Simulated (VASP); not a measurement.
# Cu (Fm-3m) in VASP: a series of runs, part 2 of 2

VASP 6.6.1.

### 4 Single point, PBE

INCAR

```
SYSTEM = Cu
  PREC = Accurate
  ENCUT = 460
  EDIFF = 1E-7
  ISMEAR = 1
  SIGMA = 0.1
  LREAL = .False.
  LASPH = .True.
  NELM = 100
  ALGO = Normal
  ISIF = 2
  LWAVE = .False.
  LCHARG = .False.
  GGA = PE
  NBANDS = 12
  ADDGRID = .False.
```

KPOINTS

```
regular mesh
0
Gamma
  11 11 11
  0 0 0
```

POSCAR

```
Cu
1.0
    0.0000000000      1.8075000000      1.8075000000
    1.8075000000      0.0000000000      1.8075000000
    1.8075000000      1.8075000000      0.0000000000
Cu
1
Direct
    0.0000000000      0.0000000000      0.0000000000
```

Potentials or basis: VASP PAW PBE potentials, release 64 (Cu).

Launch:

```sh
cat potpaw_PBE.64/Cu/POTCAR > POTCAR
mpirun -np 1 vasp_std > vasp.out
```

OUTCAR:

```text
SYSTEM = Cu
   PREC = Accurate
   ENCUT = 460
   EDIFF = 1E-7
   ISMEAR = 1
   LREAL = .False.
   LASPH = .True.
   NELM = 100
   ISIF = 2
   GGA = PE

 Found     56 irreducible k-points:

 Following reciprocal coordinates:
            Coordinates               Weight
  0.000000  0.000000  0.000000      1.000000
  0.090909  0.000000  0.000000      8.000000
  0.181818  0.000000  0.000000      8.000000
  0.272727  0.000000  0.000000      8.000000
  0.363636  0.000000  0.000000      8.000000
  0.454545  0.000000  0.000000      8.000000
[... 166 lines left out ...]

------------------------ aborting loop because EDIFF is reached ----------------------------------------

  FORCE on cell =-STRESS in cart. coord.  units (eV):
  Direction    XX          YY          ZZ          XY          YZ          ZX
  --------------------------------------------------------------------------------------
  -------------------------------------------------------------------------------------
  Total        0.1101889      0.1101889      0.1101889      0.0000000      0.0000000      0.0000000
  in kB       14.9480099     14.9480099     14.9480099      0.0000000      0.0000000      0.0000000
  external PRESSURE =      14.9480099 kB  Pullay stress =       0.0000000 kB

 VOLUME and BASIS-vectors are now :
 -----------------------------------------------------------------------------
  energy-cutoff  :      460.00
  volume of cell :       11.81
      direct lattice vectors                 reciprocal lattice vectors
     0.000000000  1.807500000  1.807500000    -0.276625173  0.276625173  0.276625173
     1.807500000  0.000000000  1.807500000     0.276625173 -0.276625173  0.276625173
     1.807500000  1.807500000  0.000000000     0.276625173  0.276625173 -0.276625173

 POSITION                                       TOTAL-FORCE (eV/Angst)
 -----------------------------------------------------------------------------------
      0.00000      0.00000      0.00000        -0.000000     -0.000000      0.000000
 -----------------------------------------------------------------------------------
    total drift:                                0.000000     -0.000000      0.000000

  FREE ENERGIE OF THE ION-ELECTRON SYSTEM (eV)
  ---------------------------------------------------
  free  energy   TOTEN  =        -3.7312763417 eV

  energy  without entropy=       -3.7318295615  energy(sigma->0) =       -3.73146075
```

OSZICAR:

```text
N       E                     dE             d eps       ncg     rms          rms(c)
DAV:   1     0.391190465407E+02    0.39119E+02   -0.50970E+03  1512   0.139E+03
DAV:   2    -0.343986308471E+01   -0.42559E+02   -0.38599E+02  1380   0.190E+02
DAV:   3    -0.462821733143E+01   -0.11884E+01   -0.11817E+01  1600   0.370E+01
DAV:   4    -0.463574720367E+01   -0.75299E-02   -0.75289E-02  1520   0.254E+00
DAV:   5    -0.463581501913E+01   -0.67815E-04   -0.67816E-04  1596   0.253E-01    0.770E+00
DAV:   6    -0.411069543263E+01    0.52512E+00   -0.14569E+01  1608   0.715E+01    0.392E+00
DAV:   7    -0.374355196832E+01    0.36714E+00   -0.22775E+00  1608   0.282E+01    0.560E-01
DAV:   8    -0.373308973031E+01    0.10462E-01   -0.47806E-03  1588   0.112E+00    0.320E-01
DAV:   9    -0.373127290834E+01    0.18168E-02   -0.11049E-02  1640   0.182E+00    0.261E-02
DAV:  10    -0.373127740956E+01   -0.45012E-05   -0.31727E-05  1952   0.808E-02    0.936E-03
DAV:  11    -0.373127626767E+01    0.11419E-05   -0.14991E-06  1664   0.226E-02    0.243E-04
DAV:  12    -0.373127634167E+01   -0.74000E-07   -0.11757E-08   976   0.113E-03
   1 F= -.37312763E+01 E0= -.37314607E+01  d E =0.553220E-03
```

stdout:

```text
POSCAR found type information on POSCAR Cu
 POSCAR found :  1 types and       1 ions
 scaLAPACK will be used
 LDA part: xc-table for (Slater+PW92), standard interpolation
 POSCAR, INCAR and KPOINTS ok, starting setup
 FFT: planning ... GRIDC
 FFT: planning ... GRID_SOFT
 FFT: planning ... GRID
 WAVECAR not read
 entering main loop
```

These settings aren't checked as converged: the numbers below hold their error.

Results:

* Free energy: -3.7313 eV
* Pressure: 1.5 GPa
* Band gap on the k mesh: none (metal or under the smearing width)

### 5 Single point, PBE

INCAR is that of step 4.

KPOINTS is that of step 4.

POSCAR

```
Cu
1.0
   -0.0335610000      1.7894160000      1.7776830000
    1.7981850000     -0.0227470000      1.7668690000
    1.8176490000      1.7980650000     -0.0422110000
Cu
1
Direct
    0.0167750000     -0.0332640000      0.0016970000
```

Potentials or basis: VASP PAW PBE potentials, release 64 (Cu).

Launch:

```sh
cat potpaw_PBE.64/Cu/POTCAR > POTCAR
mpirun -np 1 vasp_std > vasp.out
```

OUTCAR:

```text
SYSTEM = Cu
   PREC = Accurate
   ENCUT = 460
   EDIFF = 1E-7
   ISMEAR = 1
   LREAL = .False.
   LASPH = .True.
   NELM = 100
   ISIF = 2
   GGA = PE

 Found    666 irreducible k-points:

 Following reciprocal coordinates:
            Coordinates               Weight
  0.000000  0.000000  0.000000      1.000000
  0.090909 -0.000000 -0.000000      2.000000
  0.181818 -0.000000 -0.000000      2.000000
  0.272727 -0.000000 -0.000000      2.000000
  0.363636 -0.000000 -0.000000      2.000000
  0.454545  0.000000 -0.000000      2.000000
[... 166 lines left out ...]

------------------------ aborting loop because EDIFF is reached ----------------------------------------

  FORCE on cell =-STRESS in cart. coord.  units (eV):
  Direction    XX          YY          ZZ          XY          YZ          ZX
  --------------------------------------------------------------------------------------
  -------------------------------------------------------------------------------------
  Total        0.1203951      0.1012722      0.1556139      0.0375799      0.1240995      0.2113493
  in kB       16.3325654     13.7383909     21.1102910      5.0980203     16.8351054     28.6712431
  external PRESSURE =      17.0604158 kB  Pullay stress =       0.0000000 kB

 VOLUME and BASIS-vectors are now :
 -----------------------------------------------------------------------------
  energy-cutoff  :      460.00
  volume of cell :       11.81
      direct lattice vectors                 reciprocal lattice vectors
    -0.033561000  1.789416000  1.777683000    -0.268914128  0.278352052  0.277263920
     1.798185000 -0.022747000  1.766869000     0.277037260 -0.273469598  0.280504747
     1.817649000  1.798065000 -0.042211000     0.271125354  0.275680674 -0.272381618

 POSITION                                       TOTAL-FORCE (eV/Angst)
 -----------------------------------------------------------------------------------
      1.74089      0.01108      1.73784         0.000000     -0.000000     -0.000000
 -----------------------------------------------------------------------------------
    total drift:                                0.000079     -0.000021     -0.000039

  FREE ENERGIE OF THE ION-ELECTRON SYSTEM (eV)
  ---------------------------------------------------
  free  energy   TOTEN  =        -3.7263858220 eV

  energy  without entropy=       -3.7264421852  energy(sigma->0) =       -3.72640461
```

Hardware: 1 thread of AMD EPYC 9R45 (Zen 5), shared host.

These settings aren't checked as converged: the numbers below hold their error.

What came out:

| Item | Value |
| --- | --- |
| Free energy | -3.7264 eV |
| Pressure | 1.7 GPa |
| Band gap on the k mesh | none (metal or under the smearing width) |

### 6 Single point, PBE

Changes to INCAR since step 5:

```diff
@@ -5,3 +5,3 @@
   ISMEAR = 1
-  SIGMA = 0.1
+  SIGMA = 0.4
   LREAL = .False.
```

KPOINTS is that of step 5.

POSCAR

```
Cu
1.0
    0.0000000000      1.8075000000      1.8075000000
    1.8075000000      0.0000000000      1.8075000000
    1.8075000000      1.8075000000      0.0000000000
Cu
1
Direct
    0.0000000000      0.0000000000      0.0000000000
```

Potentials or basis: VASP PAW PBE potentials, release 64 (Cu).

Launch:

```sh
cat potpaw_PBE.64/Cu/POTCAR > POTCAR
mpirun -np 1 vasp_std > vasp.out
```

These settings aren't checked as converged: the numbers below hold their error.

Results:

* Free energy: -3.7297 eV
* Pressure: 1.5 GPa
* Band gap on the k mesh: none (metal or under the smearing width)
